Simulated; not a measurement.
A plane-wave DFT run (scalar-relativistic PAW potentials unless the input names others): input and command.

```yaml
crystal:
  lattice:
    - [1.4327106715, -2.5703810382, 0.0]
    - [1.4327106715, 2.5703810382, 0.0]
    - [0.0, 0.0, 4.8921328935]
  atoms:
    - { symbol: Au, position: [0.6639514441, 0.3360485559, 0.25] }
    - { symbol: Au, position: [0.3360485559, 0.6639514441, 0.75] }
basis:
  ecutwfc: 420
kpoints:
  mp_grid: { grid: [16, 15, 11] }
hamiltonian:
  xc: pbe
scf:
  occupations: { method: gaussian, width: 0.1 }
  max_iter: 75
output:
  forces: true
  eigenvalues: true
  stress: true
```

```bash
dft run input.yaml --threads 1 --pin off --max-ram 2560MiB --backend cpu --events-out ev --progress --plain --runs-dir out
```

Abridged log:
```
Basis set: ecut = 420 eV, 701 PW (Γ), exchange–correlation on 40×40×72 points (8 copies of the dense FFT grid, shifted against one another)
Bands: 23, of which v1, the nominal top of the filled ones, is band 19 counted from 1 (18 counted from 0)
Symmetry: 4 space group operations
k-points: 726 of 2640
SCF iter   1: F=—  HF=-26298.642232 eV  |F-HF|=—  |Δ(HF+E_count)|=         —  Δρ=1.95e-3  dr2=3.28e-4  ethr=1.77e-3  ⟨swp⟩=4.5  Hψ=61893  notcnv=0
SCF iter   2: F=—  HF=-26298.643713 eV  |F-HF|=—  |Δ(HF+E_count)|=   1.48e-3  Δρ=1.15e-3  dr2=1.23e-4  ethr=8.63e-7  ⟨swp⟩=2.5  Hψ=36543  notcnv=0
SCF iter   3: F=—  HF=-26298.644005 eV  |F-HF|=—  |Δ(HF+E_count)|=   2.92e-4  Δρ=7.77e-5  dr2=5.86e-7  ethr=3.23e-7  ⟨swp⟩=2.0  Hψ=24556  notcnv=0
SCF iter   4: F=—  HF=-26298.644002 eV  |F-HF|=—  |Δ(HF+E_count)|=   2.84e-6  Δρ=2.55e-5  dr2=6.60e-8  ethr=1.54e-9  ⟨swp⟩=2.1  Hψ=24580  notcnv=0
SCF iter   5: F=-26298.644002 eV  HF=-26298.644002 eV  |F-HF|=2.15e-10  |Δ(HF+E_count)|=   1.18e-7  Δρ=3.47e-6  dr2=3.03e-9  ethr=1.74e-10  ⟨swp⟩=2.0  Hψ=23696  notcnv=0
SCF iter   6: F=-26298.644002 eV  HF=-26298.644002 eV  |F-HF|=2.18e-11  |Δ(HF+E_count)|=  5.68e-10  Δρ=8.86e-7  dr2=2.35e-10  ethr=7.97e-12  ⟨swp⟩=1.6  Hψ=49402  notcnv=0
SCF 1 converged in 6 iterations: F = -26298.644002 eV  dr2 = 2.35e-10
SCF converged after 6 iterations
Free energy (F): -26298.644002 eV
Harris-Foulkes:  -26298.644002 eV  (|F-HF|=2.18e-11)
Internal energy: -26298.641377 eV  (E = F + TS)
E sigma→0 (E₀):  -26298.642690 eV
Entropy (-TS):   -0.002625 eV (-1.313 meV/atom)
Fermi energy:    19.135110 eV
--- Forces (eV/Å), atoms counted from 1 ---
  atom   1  Au    -0.00335916     0.00540743     0.00000000
  atom   2  Au     0.00335916    -0.00540743     0.00000000
--- Stress (GPa, compression-positive) ---
        0.739766      -0.374329       0.000000
       -0.374329      -0.822077       0.000000
        0.000000       0.000000      -0.199919
  P = ⅓ Tr σ = -0.0941 GPa (-0.941 kbar)
```

Task: Find the fault.

Result: The fault is a mesh that breaks the symmetry (kpoints.mp_grid.grid: [16, 16, 10] → [16, 15, 11], the first being the value of the sound run). Setting it back cures it. The log, from which this was withheld above, says: «Warning: crystal.symmetry: narrowed to the stabiliser of the k-point mesh — unitary ops 8 → 4; excluded 4 operations that carry a point of the 16×15×11 mesh (shift [0, 0, 0]) off the mesh (the run samples exactly the mesh kpoints.mp_grid names, as under crystal.symmetry.detect: false, and its converged state has the mesh's symmetry, not the crystal's; ε∞ …» The run converged all the same, with an energy at zero smearing 1.90 meV/atom below the reference's, pressure -0.09 GPa, largest force 0.006 eV/Å, no gap on the mesh, so convergence alone doesn't show that an input is right. A reference run from the same start on usual settings converged with pressure -0.01 GPa, largest force 0.003 eV/Å, no gap on the mesh.

Time: 33 s on 1 thread of Intel(R) Xeon(R) Processor @ 2.70GHz, with other jobs on the host, peak memory 0.69 GiB.